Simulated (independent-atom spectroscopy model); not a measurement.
X-ray fluorescence of AgBiO₃

Material: AgBiO₃, density 8.185 g/cm³ (from a cell in the Crystallography Open Database). Calculated with the Sherman equation for a thick sample under monochromatic light: primary fluorescence only, ideal detector. Only a fixed set of main lines is modelled (Kα, Kβ; from Sc Lℓ, Lη, Lα, Lβ1-4,6,15, Lγ1-3; from Gd Mα and Mβ, which are rough), and Siegbahn partners within 80 eV are merged at their weighted mean. Lines under 1 keV or 0.3 % are left out.

Conditions: 30 keV photons, incidence 60°, take-off 40° from the surface.

```
energy (keV)  assignment  relative intensity  depth (μm)
       2.422    Bi Mα1,2                0.69        0.93
       2.525       Bi Mβ                0.43         1.0
       2.984    Ag Lα1,2                0.36        0.56
       9.419       Bi Lℓ                 1.3         5.1
      10.731      Bi Lα2                 3.3         6.7
      10.839      Bi Lα1                29.3         6.9
      11.712       Bi Lη                0.60         8.1
      12.480      Bi Lβ6                0.58         9.1
      12.691      Bi Lβ4                 3.2         9.4
      12.976   Bi Lβ2,15                 9.0         9.9
      13.024      Bi Lβ1                27.2         9.9
      13.211      Bi Lβ3                 3.6          10
      15.248      Bi Lγ1                 4.6         8.1
      15.582      Bi Lγ2                0.73         8.5
      15.709      Bi Lγ3                0.87         8.6
      21.990      Ag Kα2                52.2          12
      22.163      Ag Kα1               100.0          12
      24.932    Ag Kβ1,3                33.0          15
      25.456      Ag Kβ2                 5.8          15
```

The depth is the 1/e sampling depth of each line in this geometry.

No peak is listed for O: its lines are not excited, lie outside the range or fall under the cut.
